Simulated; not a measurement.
## Varying the input for SrCu$_{2}$As$_{2}$

The reference input for the program (plane-wave DFT with PAW):

```yaml
crystal:
  lattice:
    - [-2.0927710512, 2.0927710512, 5.4109301917]
    - [2.0927710512, -2.0927710512, 5.4109301917]
    - [2.0927710512, 2.0927710512, -5.4109301917]
  atoms:
    - { symbol: Sr, position: [0.0, 0.0, 0.0] }
    - { symbol: Cu, position: [0.25, 0.75, 0.5] }
    - { symbol: Cu, position: [0.75, 0.25, 0.5] }
    - { symbol: As, position: [0.62973143, 0.62973143, 0.0] }
    - { symbol: As, position: [0.37026857, 0.37026857, 0.0] }
basis:
  ecutwfc: 420
kpoints:
  mp_grid: { grid: [6, 6, 6] }
hamiltonian:
  xc: pbe
scf:
  occupations: { method: gaussian, width: 0.1 }
output:
  forces: true
  stress: true
  eigenvalues: true
```

Command:

```bash
dft run input.yaml --threads 1 --pin off --max-ram 1331MiB --backend cpu --events-out ev --progress --plain --runs-dir out
```

The run converges in 8 SCF iterations on 30 irreducible k-points: pressure 1.94 GPa, largest force 0.103 eV/Å, no gap.

The inputs are trials, many of them unsound on purpose. Their numbers show the effect of the settings and aren't properties of the material. Each trial's input is given as a difference from the reference's; energies are extrapolated to zero smearing where there is one, and pressure is positive in compression. Charged cells sit in a uniform background, and their pressures hang on that convention.

Trial 1:

```diff
 crystal:
   lattice:
-    - [-2.0927710512, 2.0927710512, 5.4109301917]
-    - [2.0927710512, -2.0927710512, 5.4109301917]
-    - [2.0927710512, 2.0927710512, -5.4109301917]
+    - [-2.0137904975, 2.0137904975, 5.2067233041]
+    - [2.0137904975, -2.0137904975, 5.2067233041]
+    - [2.0137904975, 2.0137904975, -5.2067233041]
-basis:
-  ecutwfc: 420
+basis: {}
 kpoints:
-  mp_grid: { grid: [6, 6, 6] }
+  mp_grid: { grid: [2, 2, 2] }
 hamiltonian:
-  xc: pbe
+  xc: pbesol
+  dispersion: true
 scf:
-  occupations: { method: gaussian, width: 0.1 }
+  occupations: { method: gaussian, width: 0.15 }
+  mixing: { q_tf: 0.56 }
+  initial_density: { chi_scale: 0, normalization: atom }
+  max_iter: 20
```

The program refuses the input:

```text
Error: YAML parse error: error: line 17 column 15: hamiltonian.dispersion: expected `none`, `rvv10`, `d3bj`, `d3bjatm`, `d4` or a map `{method: …, s8: …, a1: …, a2_bohr: …}` (numbers without units, a2 in bohr) or `{method: …, functional: …}`, got a boolean
```

Next try, with these keys changed back:

```diff
 hamiltonian:
-  dispersion: true
```

The run converges in 12 SCF iterations on 4 irreducible k-points: pressure 10.99 GPa, largest force 0.668 eV/Å, no gap.

Trial 2:

```diff
 basis:
-  ecutwfc: 420
+  ecutwfc: 380
+  ecutrho_ratio: 10
 kpoints:
-  mp_grid: { grid: [6, 6, 6] }
+  mp_grid: { kspacing: 0.88 }
 hamiltonian:
-  xc: pbe
+  xc: revpbe
+  hubbard: { sites: [{ species: Cu, l: d, u_eff: 5.6 }] }
```

The run converges in 12 SCF iterations on 6 irreducible k-points: pressure 4.46 GPa, largest force 0.651 eV/Å, no gap. It warns that the cutoff lies under the recommended one, 420 eV for these potentials; that the count of filled bands differs between k-points. Under a U the state reached may not be the lowest. Forces of revPBE on these PAW sets can be off by 10 %.

Trial 3:

```diff
+total_charge: -0.5
 kpoints:
-  mp_grid: { grid: [6, 6, 6] }
+  mp_grid: { grid: [1, 2, 7], shift: [0.25, 0.25, 0.25] }
 scf:
+  max_iter: 30
+  convergence: { dr2_threshold: "1e-4 eV" }
```

The run converges in 7 SCF iterations on 14 irreducible k-points: pressure 0.34 GPa (with the neutralising background of the charged cell), largest force 0.303 eV/Å, no gap. It warns that the SCF threshold is loose for the forces; that the SCF threshold is loose for the stress; that the mesh lowers the symmetry.

Trial 4:

```diff
 basis:
-  ecutwfc: 420
+  ecutwfc: "10 Ha"
 kpoints:
-  mp_grid: { grid: [6, 6, 6] }
+  mp_grid: { grid: [2, 2, 2] }
 hamiltonian:
-  xc: pbe
+  xc: r2scan
```

The run converges in 10 SCF iterations on 4 irreducible k-points: pressure 2.51 GPa (unreliable at so low a cutoff), largest force 0.107 eV/Å (unreliable too), no gap. It warns that the cutoff lies under the recommended one, 500 eV for these potentials.

Trial 5:

```diff
 scf:
+  max_iter: 91
 output:
+  band_gap: true
```

The program refuses the input:

```text
Error: YAML parse error: error: line 25 column 3: unknown field `band_gap`, expected one of write_density, write_potential, write_potential_components, volumetric_format, write_bands, fatbands, populations, hubbard, elf, band_densities, bader, dos, optics, efg, charged_corrections, wannier …
```

Trial 6:

```diff
 kpoints:
-  mp_grid: { grid: [6, 6, 6] }
+  mp_grid: { kspacing: 0.91 }
 hamiltonian:
+  hubbard: { sites: [{ species: Cu, l: d, u_eff: 6.6 }] }
 scf:
+  n_extra_bands: -2
+  max_iter: 92
+magnetization:
+  spin_polarized: true
+  initial_magnetization: 0.0
```

The program refuses the input:

```text
Error: YAML parse error: error: line 21 column 18: invalid u64
```

Next try, with these keys changed back:

```diff
 scf:
-  n_extra_bands: -2
```

The run converges in 11 SCF iterations on 6 irreducible k-points: pressure 2.77 GPa, largest force 0.635 eV/Å, no gap, cell moment 0.00 μB. It warns that the count of filled bands differs between k-points; that no starting moments were given.